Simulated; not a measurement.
## ScAg: the change of pressure with volume per atom

Periodic Kohn-Sham DFT of a crystal at fixed atoms; pressure and stress are positive in compression; the energy is the free energy less that of spherical unpolarised free atoms; site moments are those in the method's own spheres, positive along +z. The results are calculated, by an electronic-structure code.

Cell of the first row (space group Pm-3m, No. 221):
```
CELL_PARAMETERS angstrom
3.34230 0.00000 0.00000
0.00000 3.34230 0.00000
0.00000 0.00000 3.34230
ATOMIC_POSITIONS crystal
Sc 0.50000 0.50000 0.50000
Ag 0.00000 0.00000 0.00000
```

Settings of every row: method all-electron PAW; functional PBEsol; relativity scalar; k mesh 10x10x10; filling fermi-dirac; smearing width 0.05 eV; nucleus gaussian.

Atom start moment: 0 on all atoms.

Limits: the cell comes from a prototype or a list of computed structures and needn't be the stable phase.

| row | volume per atom (Å³) | pressure (GPa) |
| --- | --- | --- |
| 1 | 18.669 | 3.682 |
| 2 | 19.066 | ? |
| 3 | 19.219 | 0.737 |
| 4 | 19.464 | -0.431 |
| 5 | 19.662 | -1.323 |
| 6 | 20.02 | -2.808 |
| 7 | 20.059 | -2.962 |
| 8 | 20.258 | -3.714 |
| 9 | 20.655 | -5.094 |
| 10 | 20.821 | -5.624 |
| 11 | 21.052 | -6.324 |

Question: what pressure should row 2 give?

Worked fit of pressure. Take u = (V_r/V)^(2/3) − 1 with V_r = 20.04 Å³ an atom, which is twice the finite (Eulerian) strain; such expansions in the strain, on which the Birch-Murnaghan equation of state is built, carry the rest volume and the bulk modulus. The shown rows have u = 0.04838, 0.02828, 0.01963, 0.01278, 0.00067, -0.00063, -0.00719, -0.01995, -0.02517, -0.03231. Least squares give pressure = −2.8864 + 117.768 × u + 360.75 × u² + 234.3 × u³ GPa; a parabola predicts inner rows, each left out in turn, worse (root mean square 0.0035 against 0.0021 GPa). The rows lie off it by 0.000, -0.001, 0.003, -0.001, -0.001, -0.002, 0.001, 0.000, 0.002, -0.001. The pressure vanishes at u = 0.0229, or V = 19.37 Å³ an atom, and there the bulk modulus at fixed shape and fractions is B = −V dP/dV = (2/3)(1 + u) dP/du = 91.8 GPa. The withheld row has u = 0.03377, so the fit gives −2.8864 + 117.768 × (0.03377) + 360.75 × (0.03377)² + 234.3 × (0.03377)³ = 1.511 GPa.

The calculation gave 1.511 GPa. The fit meets it to the printed digit.

Time and hardware: 11 timed runs behind this (inputs of 2 atoms) took 8.2 to 15 s of wall time each (median 8.9 s), on one thread of Arm Neoverse V1 (where recorded). Launch command of the longest: `dft run input.yaml --threads 1 --pin off --max-ram 2048MiB --backend cpu --events-out ev --progress --plain --runs-dir out`. Some hosts were shared with other jobs. The program was a development build.
